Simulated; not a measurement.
## CdAu: levels along high-symmetry lines

```
Cd Au
1.0
     3.34000    0.00000    0.00000
     0.00000    3.34000    0.00000
     0.00000    0.00000    3.34000
Cd Au
1 1
Direct
  0.50000 0.50000 0.50000
  0.00000 0.00000 0.00000
```

Atom numbers follow the list: Cd1, Au2.

The conventional cell has a = 3.340 Å, b = 3.340 Å, c = 3.340 Å, α = 90.00°, β = 90.00°, γ = 90.00°. Cd (atom 1) is surrounded by 8 Au at 2.89 Å. Around Au (atom 2) lie 8 Cd at 2.89 Å.

Structure: COD 9008803, as refined from experiment and not relaxed. It was measured hot, at 673 K.

Spin–orbit coupling is left out, though it moves levels of the heavy atoms by tenths of an eV or more.

These are results of DFT, PBE, all-electron LAPW, scalar-relativistic, not measurements.

Sampling and basis: a Γ-centred 10×10×10 k mesh, Fermi–Dirac smearing of 0.03 eV, basis error target 0.5 meV/atom, no spin polarisation.

Points in fractions of the reciprocal vectors of this cell: Γ (0, 0, 0), X (0, 0.5, 0), M (0.5, 0.5, 0), R (0.5, 0.5, 0.5). The path joins them by straight lines in the order Γ–X–M–Γ–R–X–R–M; legs that retrace an earlier one aren't tabulated. Energies are in eV from the Fermi level.

Q: Metal or insulator at this level of theory?

A: No gap opens: metallic or semimetallic.

Q: Tabulate bands 28 to 34, counted from the lowest band of the run, along the path.

A: 
```csv
k (1/Å),point,band 28,band 29,band 30,band 31,band 32,band 33,band 34
0.00,Γ,-4.94,-3.65,-3.65,-3.65,4.78,4.78,4.78
0.24,,-4.87,-3.81,-3.81,-3.68,3.04,5.27,5.27
0.47,,-4.72,-4.16,-4.16,-3.75,0.46,6.58,6.58
0.71,,-4.64,-4.47,-4.47,-3.83,-1.71,8.47,8.47
0.94,X,-4.80,-4.59,-4.59,-3.87,-2.64,10.49,10.49
1.18,,-5.11,-4.47,-3.90,-3.86,-2.60,7.60,8.05
1.41,,-4.71,-4.20,-3.85,-3.01,-2.48,4.62,5.39
1.65,,-3.94,-3.84,-3.83,-2.18,-2.10,1.96,3.30
1.88,M,-3.83,-3.83,-3.25,-1.61,-1.61,0.40,2.38
2.21,,-4.03,-3.90,-3.81,-3.74,-0.42,1.43,4.75
2.55,,-4.54,-4.53,-4.23,-3.76,1.65,1.99,7.88
2.88,,-4.85,-3.98,-3.94,-3.68,3.26,3.73,5.71
3.21,Γ,-4.94,-3.65,-3.65,-3.65,4.78,4.78,4.78
3.62,,-4.87,-4.16,-3.85,-3.85,3.36,4.17,4.17
4.03,,-4.66,-4.20,-4.20,-3.94,2.45,3.25,3.25
4.43,,-5.30,-3.58,-3.58,-1.03,2.16,3.15,3.15
4.84,R,-5.70,-3.22,-3.22,1.89,2.22,3.91,3.91
5.17,,-5.41,-3.57,-3.36,0.14,1.13,3.32,3.72
5.51,,-4.99,-4.31,-3.77,-1.82,-1.31,4.84,5.12
5.84,,-4.98,-4.69,-3.87,-3.31,-2.53,7.15,7.83
6.17,X,-4.80,-4.59,-4.59,-3.87,-2.64,10.49,10.49
7.50,R,-5.70,-3.22,-3.22,1.89,2.22,3.91,3.91
7.74,,-5.53,-3.46,-3.22,1.22,2.23,2.46,2.46
7.97,,-5.03,-3.99,-3.24,0.66,0.67,0.67,2.27
8.21,,-4.32,-4.32,-3.25,-0.85,-0.85,0.45,2.34
8.44,M,-3.83,-3.83,-3.25,-1.61,-1.61,0.40,2.38
```

The run behind this (2 atoms in its input) needed 8.8 s on one thread (processor not recorded). The program was a development build.
